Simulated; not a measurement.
# TlBr: a single-point run

Aim: a sound single-point run of TlBr. The structure is shown as the input types it.

Program: an electronic-structure code. Level of theory: density functional or hybrid calculation with the settings of its input, plane waves (as first typed). These are calculated values, not measurements.

5 further runs of the same task are left out: 5 that didn't finish.

## Step 1: The system as given

The structure is cubic, space group Pm-3m (No. 221). Conventional cell: a = 3.946 Å, b = 3.946 Å, c = 3.946 Å, α = 90.00°, β = 90.00°, γ = 90.00°. Tl (site symmetry m-3m) has 8 Br at 3.42 Å as nearest neighbours. Around Br (site symmetry m-3m) lie 8 Tl at 3.42 Å.

As a file:

```
Tl Br
1.0
     3.94619    0.00000    0.00000
     0.00000    3.94619    0.00000
     0.00000    0.00000    3.94619
Tl Br
1 1
Direct
  0.00000 0.00000 0.00000
  0.50000 0.50000 0.50000
```

## Step 2: Running it

input.yaml

```yaml
crystal:
  lattice:
    - [3.9461933146, 0.0, 0.0]
    - [0.0, 3.9461933146, 0.0]
    - [0.0, 0.0, 3.9461933146]
  atoms:
    - { symbol: Tl, position: [0.0, 0.0, 0.0] }
    - { symbol: Br, position: [0.5, 0.5, 0.5] }
kpoints:
  mp_grid: { grid: [4, 4, 4] }
hamiltonian:
  xc: r2scan
scf:
  occupations: { method: fixed }
  n_extra_bands: 4
  max_iter: 89
output:
  forces: true
  stress: true
  eigenvalues: true
basis:
  ecutwfc: 80
```

Command:

```sh
dft run input.yaml --threads 4 --pin off --max-ram 3686MiB --backend cpu --events-out ev --progress --plain --runs-dir out
```

What happens when this is run?

The run converged and reported no error, with warnings (cutoff below recommended, metallic iterate). Its log warns: «basis.ecutwfc = 80 eV is below the records' recommended 500 eV ...»

In the input, basis.ecutwfc is 80. The basis cutoff is far too low: the plane waves can't represent the orbitals near the cores. The potentials' recommended cutoff is 500 eV.

The test: delete basis.ecutwfc (the default then holds).

Cost: of two timed runs behind this (inputs of 2 atoms), the shorter needed 0.32 s of wall time and the longer 0.64 s, on 4 threads (processor not recorded). Among them: r2SCAN single point, 0.64 s. The program was a development build.
